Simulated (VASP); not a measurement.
Te2Pd:

```
CELL_PARAMETERS angstrom
4.03650 0.00000 0.00000
-2.01825 3.49571 0.00000
0.00000 0.00000 5.12620
ATOMIC_POSITIONS crystal
Te 0.33333 0.66667 0.25000
Te 0.66667 0.33333 0.75000
Pd 0.00000 0.00000 0.00000
```

| Item | Value |
| --- | --- |
| Program | VASP 6.6.1 |
| Task | relaxation of cell and atoms |
| Functional | PBE |
| Potentials or basis | VASP PAW PBE potentials, release 64 (Te, Pd) |
| Cutoff | 520 eV |
| k mesh | 8 × 8 × 5 |
| Occupations | gaussian, width 0.1 eV |
| Spin | no spin polarisation |

At the start: pressure 6.7 GPa; volume 24.11 Å³/atom.

How do energy, volume and symmetry change on relaxing?

Over 12 steps the energy falls by 41.8 meV/atom and the volume is 25.27 Å³/atom (+4.8 %); space group P-3m1 (No. 164, to 0.05 Å).

The path:
| step | energy change (eV) | largest force (eV/Å) | pressure (GPa) | volume (Å³) |
| --- | --- | --- | --- | --- |
| 1 | 0.0000 | 0.9415 | 6.73 | 72.33 |
| 2 | 0.0196 | 0.4155 | -5.74 | 83.45 |
| 3 | -0.1154 | 0.1815 | -0.36 | 77.30 |
| 4 | -0.1154 | 0.1940 | -0.25 | 77.20 |
| 5 | -0.1154 | 0.2064 | -0.14 | 77.10 |
| 6 | -0.1191 | 0.1679 | -0.05 | 76.83 |
| 7 | -0.1245 | 0.0547 | 0.14 | 76.02 |
| 8 | -0.1246 | 0.0387 | 0.16 | 75.91 |
| 9 | -0.1247 | 0.0281 | -0.36 | 76.26 |
| 10 | -0.1250 | 0.0010 | -0.13 | 76.11 |
| 11 | -0.1253 | 0.0017 | -0.05 | 75.92 |
| 12 | -0.1254 | 0.0015 | -0.02 | 75.81 |

Final structure:
```cif
data_structure
_symmetry_space_group_name_H-M 'P 1'
_symmetry_Int_Tables_number 1
_cell_length_a 4.0992
_cell_length_b 4.0992
_cell_length_c 5.2096
_cell_angle_alpha 90.000
_cell_angle_beta 90.000
_cell_angle_gamma 120.000
_cell_volume 75.81
loop_
_atom_site_label
_atom_site_type_symbol
_atom_site_fract_x
_atom_site_fract_y
_atom_site_fract_z
_atom_site_occupancy
Te1 Te 0.33333 0.66667 0.26252 1
Te2 Te 0.66667 0.33333 0.73748 1
Pd1 Pd 0.00000 0.00000 0.00000 1
```

Run time: the PBE cell relaxation behind this (3 atoms in its input) took 5.9 min of wall time on one MPI rank of Intel Xeon Platinum 8175M (Skylake/Cascade Lake). Launch command: `mpirun -np 1 vasp_std > vasp.out`. The host was shared with other jobs.
